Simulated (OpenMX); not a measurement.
# Zr (P6_3/mmc) in OpenMX: further runs

The runs below take Zr through single point, with PBE.

Program: OpenMX 3.8.5. These are calculated values, not measurements. Logs are shortened: lines on timing, memory, paths and dates and some standing lists are left out, and cuts for length are marked.

### 1 Starting point

It takes space group P6_3/mmc (No. 194, hexagonal). Conventional cell: a = 3.232 Å, b = 3.232 Å, c = 5.147 Å, α = 90.00°, β = 90.00°, γ = 120.00°. Around Zr (site symmetry -6m2) lie 12 Zr at 3.18 to 3.23 Å.

### 2 Single point, PBE

Input file Zr.dat:

```
System.CurrrentDirectory             ./
System.Name                          Zr
DATA.PATH                            ./DFT_DATA13
level.of.stdout                      1
level.of.fileout                     0
Species.Number                       1
<Definition.of.Atomic.Species
  Zr  Zr7.0-s3p2d2           Zr_PBE13
Definition.of.Atomic.Species>

Atoms.Number                         2
Atoms.SpeciesAndCoordinates.Unit     FRAC
<Atoms.SpeciesAndCoordinates
    1  Zr    0.6666666667    0.3333333333    0.7500000000   6.000  6.000
    2  Zr    0.3333333333    0.6666666667    0.2500000000   6.000  6.000
Atoms.SpeciesAndCoordinates>

Atoms.UnitVectors.Unit               Ang
<Atoms.UnitVectors
     3.2320000000    0.0000000000    0.0000000000
    -1.6160000000    2.7989941050    0.0000000000
     0.0000000000    0.0000000000    5.1470000000
Atoms.UnitVectors>

scf.XcType                           GGA-PBE
scf.SpinPolarization                 off
scf.ElectronicTemperature            580.226
scf.energycutoff                     560.0
scf.maxIter                          100
scf.EigenvalueSolver                 band
scf.Kgrid                            7 7 5
scf.Mixing.Type                      rmm-diisk
scf.Init.Mixing.Weight               0.05
scf.Min.Mixing.Weight                0.001
scf.Max.Mixing.Weight                0.3
scf.Mixing.History                   25
scf.Mixing.StartPulay                8
scf.criterion                        1.0e-8
scf.stress.tensor                    on
MD.Type                              nomd
```

Potentials or basis: OpenMX 2013 PBE set, Zr7.0-s3p2d2, grid cutoff 560 Ry.

On the command line:

```
> openmx Zr.dat -nt 1 > Zr.std
```

Zr.out:

```text
Required cutoff energy (Ryd) for 3D-grids = 560.0000
      Used cutoff energy (Ryd) for 3D-grids = 564.4404, 564.4404, 540.8275
  Num. of grids of a-, b-, and c-axes = 40, 40, 72

  Num.Grid1.    40
  Num.Grid2.    40
  Num.Grid3.    72

  Cell_Volume =    314.212900326806 (Bohr^3)
  GridVol     =      0.002727542538 (Bohr^3)
  Cell vectors (bohr) of the grid cell (gtv)
    gtv_a =  0.152689859877,  0.000000000000,  0.000000000000
    gtv_b = -0.076344929939,  0.132233297552,  0.000000000000
    gtv_c =  0.000000000000,  0.000000000000,  0.135089161989
    |gtv_a| =  0.152689859877
    |gtv_b| =  0.152689859876
    |gtv_c| =  0.135089161989

***********************************************************

***********************************************************
                  SCF history at MD= 1
***********************************************************

   SCF=   1  NormRD=  1.000000000000  Uele= -23.877822522649
   SCF=   2  NormRD=  0.509007718240  Uele= -23.896622015424
   SCF=   3  NormRD=  0.473094125141  Uele= -23.916238988857
   SCF=   4  NormRD=  0.325658341531  Uele= -23.995938574370
   SCF=   5  NormRD=  0.226102868908  Uele= -24.045500281704
   SCF=   6  NormRD=  0.158209997750  Uele= -24.076309989005
   SCF=   7  NormRD=  0.111443209628  Uele= -24.095469466721
   SCF=   8  NormRD=  0.078929533404  Uele= -24.107395168174
   SCF=   9  NormRD=  0.003446512487  Uele= -24.128109330203
   SCF=  10  NormRD=  0.000339843726  Uele= -24.127380272308
   SCF=  11  NormRD=  0.000013595655  Uele= -24.127373258280
   SCF=  12  NormRD=  0.000001590045  Uele= -24.127368901169
   SCF=  13  NormRD=  0.000000303761  Uele= -24.127369509389
   SCF=  14  NormRD=  0.000000142275  Uele= -24.127369555017
   SCF=  15  NormRD=  0.000000130083  Uele= -24.127369555848

***********************************************************
        Total energy (Hartree) at MD = 1
***********************************************************

  Uele.        -24.127369555848

  Ukin.         29.062356052973
  UH0.       -1083.583627388262
  UH1.           0.004033577943
  Una.         -53.093737555605
  Unl.          16.330544865168
  Uxc0.         -7.669537152769
  Uxc1.         -7.669537152769
  Ucore.      1009.808980848678
  Uhub.          0.000000000000
  Ucs.           0.000000000000
  Uzs.           0.000000000000
  Uzo.           0.000000000000
  Uef.           0.000000000000
  UvdW           0.000000000000
  Utot.        -96.810523904644

  Note:
[... 19 lines left out ...]
  (see also PRB 72, 045121(2005) for the energy contributions)

  Chemical potential (Hartree)      -0.193011433646

***********************************************************
           Eigenvalues (Hartree) of SCF KS-eq.
***********************************************************

   Chemical Potential (Hatree) =  -0.19301143364636
   Number of States            =  24.00000000000007
   Eigenvalues
              Up-spin           Down-spin

   kloop=0
   k1=  -0.42857 k2=  -0.42857 k3=  -0.40000

    1   -1.97905612534340  -1.97905612534340
    2   -1.97859224094881  -1.97859224094881
    3   -1.19451944890176  -1.19451944890176
    4   -1.19251492058899  -1.19251492058899
    5   -1.17718701234477  -1.17718701234477
    6   -1.17400199176344  -1.17400199176344
[... 11 lines left out ...]
   18   -0.01144490814694  -0.01144490814694
   19    0.02908671931646   0.02908671931646
   [... 19 higher levels ...]

   kloop=1
   k1=  -0.42857 k2=  -0.42857 k3=  -0.20000

    1   -1.97942285104708  -1.97942285104708
    2   -1.97820914252118  -1.97820914252118
    3   -1.19312048738425  -1.19312048738425
    4   -1.18797101390255  -1.18797101390255
    5   -1.18022372794842  -1.18022372794842
    6   -1.17475423979119  -1.17475423979119
[... 11 lines left out ...]
   18   -0.00720136547876  -0.00720136547876
   19    0.03045379788026   0.03045379788026
   [... 19 higher levels ...]

   [... 120 further k-points ...]

   kloop=122
   k1=   0.00000 k2=  -0.00000 k3=   0.00000

    1   -1.98531812439440  -1.98531812439440
    2   -1.97927339512492  -1.97927339512492
    3   -1.19897562104527  -1.19897562104527
    4   -1.16659103859955  -1.16659103859955
    5   -1.16653976786813  -1.16653976786813
    6   -1.16244469828883  -1.16244469828883
[... 11 lines left out ...]
   18   -0.11598453520036  -0.11598453520036
   19   -0.03040687809607  -0.03040687809607
   [... 19 higher levels ...]

***********************************************************
                   Mulliken populations
***********************************************************

  Total spin moment (muB)   0.000000000

                    Up spin      Down spin     Sum           Diff
      1   Zr      6.000000030  6.000000030  12.000000060   0.000000000
      2   Zr      5.999999970  5.999999970  11.999999940   0.000000000

 Sum of MulP: up   =    12.00000 down          =    12.00000
              total=    24.00000 ideal(neutral)=    24.00000

  Decomposed Mulliken populations

    1   Zr          Up spin      Down spin     Sum           Diff
            multiple
  s           0    1.001799440  1.001799440   2.003598879   0.000000000
   sum over m      1.001799440  1.001799440   2.003598879   0.000000000
  s           1    0.338013906  0.338013906   0.676027813   0.000000000
   sum over m      0.338013906  0.338013906   0.676027813   0.000000000
  s           2    0.006227059  0.006227059   0.012454117   0.000000000
   sum over m      0.006227059  0.006227059   0.012454117   0.000000000
   sum over m+mul  1.346040405  1.346040405   2.692080809   0.000000000
  px          0    1.001793765  1.001793765   2.003587529   0.000000000
  py          0    1.001779590  1.001779590   2.003559180   0.000000000
  pz          0    1.001241589  1.001241589   2.002483178   0.000000000
   sum over m      3.004814943  3.004814943   6.009629887   0.000000000
  px          1    0.113935375  0.113935375   0.227870751   0.000000000
  py          1    0.114021159  0.114021159   0.228042317   0.000000000
  pz          1    0.095741148  0.095741148   0.191482296   0.000000000
   sum over m      0.323697682  0.323697682   0.647395364   0.000000000
   sum over m+mul  3.328512626  3.328512626   6.657025251   0.000000000
  d3z^2-r^2   0    0.299569197  0.299569197   0.599138393   0.000000000
  dx^2-y^2    0    0.284052977  0.284052977   0.568105955   0.000000000
  dxy         0    0.284608809  0.284608809   0.569217618   0.000000000
  dxz         0    0.240632304  0.240632304   0.481264608   0.000000000
  dyz         0    0.240574111  0.240574111   0.481148223   0.000000000
   sum over m      1.349437398  1.349437398   2.698874797   0.000000000
  d3z^2-r^2   1   -0.007166100 -0.007166100  -0.014332199   0.000000000
  dx^2-y^2    1   -0.005019616 -0.005019616  -0.010039231   0.000000000
  dxy         1   -0.004997695 -0.004997695  -0.009995390   0.000000000
  dxz         1   -0.003400874 -0.003400874  -0.006801748   0.000000000
  dyz         1   -0.003406114 -0.003406114  -0.006812228   0.000000000
   sum over m     -0.023990399 -0.023990399  -0.047980797   0.000000000
   sum over m+mul  1.325447000  1.325447000   2.650894000   0.000000000

    2   Zr          Up spin      Down spin     Sum           Diff
            multiple
  s           0    1.001799440  1.001799440   2.003598879   0.000000000
   sum over m      1.001799440  1.001799440   2.003598879   0.000000000
  s           1    0.338013904  0.338013904   0.676027807   0.000000000
   sum over m      0.338013904  0.338013904   0.676027807   0.000000000
  s           2    0.006227059  0.006227059   0.012454117   0.000000000
   sum over m      0.006227059  0.006227059   0.012454117   0.000000000
   sum over m+mul  1.346040402  1.346040402   2.692080804   0.000000000
  px          0    1.001793765  1.001793765   2.003587529   0.000000000
  py          0    1.001779590  1.001779590   2.003559180   0.000000000
  pz          0    1.001241589  1.001241589   2.002483178   0.000000000
   sum over m      3.004814944  3.004814944   6.009629888   0.000000000
  px          1    0.113935371  0.113935371   0.227870742   0.000000000
  py          1    0.114021154  0.114021154   0.228042308   0.000000000
  pz          1    0.095741148  0.095741148   0.191482297   0.000000000
   sum over m      0.323697674  0.323697674   0.647395347   0.000000000
   sum over m+mul  3.328512617  3.328512617   6.657025235   0.000000000
  d3z^2-r^2   0    0.299569186  0.299569186   0.599138372   0.000000000
  dx^2-y^2    0    0.284052965  0.284052965   0.568105930   0.000000000
  dxy         0    0.284608797  0.284608797   0.569217593   0.000000000
  dxz         0    0.240632296  0.240632296   0.481264593   0.000000000
  dyz         0    0.240574104  0.240574104   0.481148207   0.000000000
   sum over m      1.349437348  1.349437348   2.698874696   0.000000000
  d3z^2-r^2   1   -0.007166100 -0.007166100  -0.014332199   0.000000000
  dx^2-y^2    1   -0.005019615 -0.005019615  -0.010039231   0.000000000
  dxy         1   -0.004997695 -0.004997695  -0.009995390   0.000000000
  dxz         1   -0.003400874 -0.003400874  -0.006801748   0.000000000
  dyz         1   -0.003406114 -0.003406114  -0.006812227   0.000000000
   sum over m     -0.023990397 -0.023990397  -0.047980794   0.000000000
   sum over m+mul  1.325446951  1.325446951   2.650893901   0.000000000

***********************************************************
       xyz-coordinates (Ang) and forces (Hartree/Bohr)
***********************************************************

<coordinates.forces
  2
    1    Zr     1.61600   0.93300   3.86025   0.000025589206 -0.000067385506 -0.000000004396
    2    Zr    -0.00000   1.86600   1.28675  -0.000025589204  0.000067385506  0.000000004396
coordinates.forces>

***********************************************************
       Fractional coordinates of the final structure
***********************************************************

     1     Zr     0.66666666670000   0.33333333330000   0.75000000000000
     2     Zr     0.33333333330000   0.66666666670000   0.25000000000000
```

Wall time 47 s (1 thread of AMD EPYC 9R45 (Zen 5), shared host); peak memory 0.98 GiB.

Results:

```
Free energy            : -2634.3729 eV
Pressure               : 1.5 GPa
Largest force          : 0.004 eV/Å
Band gap on the k mesh : none (metal or under the smearing width)
```

Forces in eV/Å, atoms in the order of the input:
```
Zr   0.001 -0.003  0.000
Zr  -0.001  0.003  0.000
```

Caveat: the basis of atomic orbitals isn't converged, which shifts pressures, moduli and gaps.

### 3 Single point, PBE (atom 1 moved by [0.0266, 0.0, 0.0423] A)

Edit Zr.dat of step 2 so:

```diff
@@ -13,3 +13,3 @@
 <Atoms.SpeciesAndCoordinates
-    1  Zr    0.6666666667    0.3333333333    0.7500000000   6.000  6.000
+    1  Zr    0.6748935749    0.3333333333    0.7582269082   6.000  6.000
     2  Zr    0.3333333333    0.6666666667    0.2500000000   6.000  6.000
@@ -38,3 +38,3 @@
 scf.criterion                        1.0e-8
-scf.stress.tensor                    on
 MD.Type                              nomd
+scf.fixed.grid                       0.000000000000 0.000000000000 0.000000000000
```

Potentials or basis: OpenMX 2013 PBE set, Zr7.0-s3p2d2, grid cutoff 560 Ry.

On the command line:

```
> openmx Zr.dat -nt 1 > Zr.std
```

Wall time 46 s (1 thread of AMD EPYC 9R45 (Zen 5), shared host); peak memory 0.95 GiB.

The run converged. Its results:

```
Free energy            : -2634.3688 eV
Largest force          : 0.193 eV/Å
Band gap on the k mesh : none (metal or under the smearing width)
```

Forces in eV/Å, atoms in the order of the input:
```
Zr  -0.016 -0.003 -0.192
Zr   0.017  0.003  0.191
```

Levels at points of the mesh, in eV from the Fermi level:
```
           k point  band 10  band 11  band 12  band 13  band 14  band 15
(0.00, 0.00, 0.00)    -3.12     0.79     0.81     0.91     1.15     1.47
```

Caveat: the basis of atomic orbitals isn't converged, which shifts pressures, moduli and gaps.

### 4 Single point, PBE (atom 1 moved by [-0.0266, 0.0, -0.0423] A)

Edit Zr.dat of step 3 so:

```diff
@@ -13,3 +13,3 @@
 <Atoms.SpeciesAndCoordinates
-    1  Zr    0.6748935749    0.3333333333    0.7582269082   6.000  6.000
+    1  Zr    0.6584397585    0.3333333333    0.7417730918   6.000  6.000
     2  Zr    0.3333333333    0.6666666667    0.2500000000   6.000  6.000
```

On the command line:

```
> openmx Zr.dat -nt 1 > Zr.std
```

Run time: 46 s. Hardware: 1 thread of AMD EPYC 9R45 (Zen 5), shared host; peak memory 0.96 GiB.

It converged, with:

* Free energy: -2634.3687 eV
* Largest force: 0.193 eV/Å
* Band gap on the k mesh: none (metal or under the smearing width)

Forces in eV/Å, atoms in the order of the input:
```
Zr   0.019 -0.003  0.192
Zr  -0.020  0.003 -0.191
```

Levels at points of the mesh, in eV from the Fermi level:
```
           k point  band 9  band 10  band 11  band 12  band 13  band 14  band 15  band 16
(0.00, 0.00, 0.00)   -5.76    -3.12     0.78     0.82     0.91     1.15     1.48     1.52
```

Caveat: the basis of atomic orbitals isn't converged, which shifts pressures, moduli and gaps.

### 5 Summary

```csv
cell,gap on the mesh (eV),largest force (eV/Å)
as given,none,-
"atom 1 moved by [0.0266, 0.0, 0.0423] A",none,0.19
"atom 1 moved by [-0.0266, 0.0, -0.0423] A",none,0.19
```

Alike in all rows: task single point; level PBE; potentials or basis OpenMX 2013 PBE set, Zr7.0-s3p2d2, grid cutoff 560 Ry; no spin polarisation; k mesh 7 × 7 × 5; smearing fermi-dirac 0.05 eV.

Caveats: the basis of atomic orbitals isn't converged, which shifts pressures, moduli and gaps.

Total energies depend on the potentials used, so only differences within one code and one set of settings carry meaning.
